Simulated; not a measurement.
How much do the gradients of ZnP₂O₆ depend on the method?

Cell: a measured structure from the Crystallography Open Database (COD), its atoms then relaxed with PBE in this cell.

```cif
data_ZnP2O6
_symmetry_space_group_name_H-M 'C2/c'
_symmetry_Int_Tables_number 15
_cell_length_a 9.7340
_cell_length_b 8.8890
_cell_length_c 4.9630
_cell_angle_alpha 90.000
_cell_angle_beta 108.490
_cell_angle_gamma 90.000
loop_
_atom_site_label
_atom_site_type_symbol
_atom_site_symmetry_multiplicity
_atom_site_Wyckoff_symbol
_atom_site_fract_x
_atom_site_fract_y
_atom_site_fract_z
Zn Zn 4 e 0.5000 0.6182 0.7500
P P 8 f 0.7120 0.9094 0.7377
O7 O 8 f 0.3554 0.9899 0.5417
O11 O 8 f 0.8752 0.9257 0.8393
O15 O 8 f 0.6488 0.7554 0.6811
```

One atom of each set is listed; the run and its k-mesh use a cell of 18 atoms with edges of 6.59, 6.59, 4.96 Å.

First run. Level of theory: DFT, PBE, plane waves and PAW, scalar-relativistic, 420 eV cutoff, Γ-centred 4×4×5 k-points, Fermi–Dirac smearing 0.02 eV.

```
site  V_zz (10²¹ V/m²)     η
  Zn             -2.27  0.16
   P             -6.88  0.33
  O7             14.08  0.36
 O11              9.37  0.53
 O15             10.06  0.17
```

Second run. The same atoms and settings, except that the functional is r2SCAN and the cutoff is 500 eV.

(1) Given the first result, estimate the second.

Answers

(1) 

```tsv
site	V_zz	η	change of V_zz
Zn	-2.24	0.20	+0.03
P	-7.21	0.34	-0.33
O7	14.30	0.37	+0.22
O11	9.56	0.50	+0.19
O15	10.11	0.16	+0.05
```

The largest change of V_zz is on P, from -6.88 to -7.21. In per cent, |V_zz| changes by -1 on Zn, +5 on P, 0 to +2 on O (all sites that start above 0.5).

For the first run: At this cell the principal stresses reach 5 GPa in size with PBE, which can matter for small gradients.
For the second run: The largest force is 0.6 eV/Å, so the atoms aren't at the calculated equilibrium and relaxing them would move these values. With these PAW files V_zz is typically within 2 to 3 % of all-electron values, but misses above 10 % occur on Zn.

Timing: of two timed runs behind this (inputs of 18 atoms), the shorter needed 71 s of wall time and the longer 2.4 min, on one thread of Arm Neoverse V2. Launch command: `dft run input.yaml --threads 1 --pin off --max-ram 3072MiB --backend cpu --events-out ev --progress --plain --runs-dir out`. The hosts were shared, and the program was a development build.
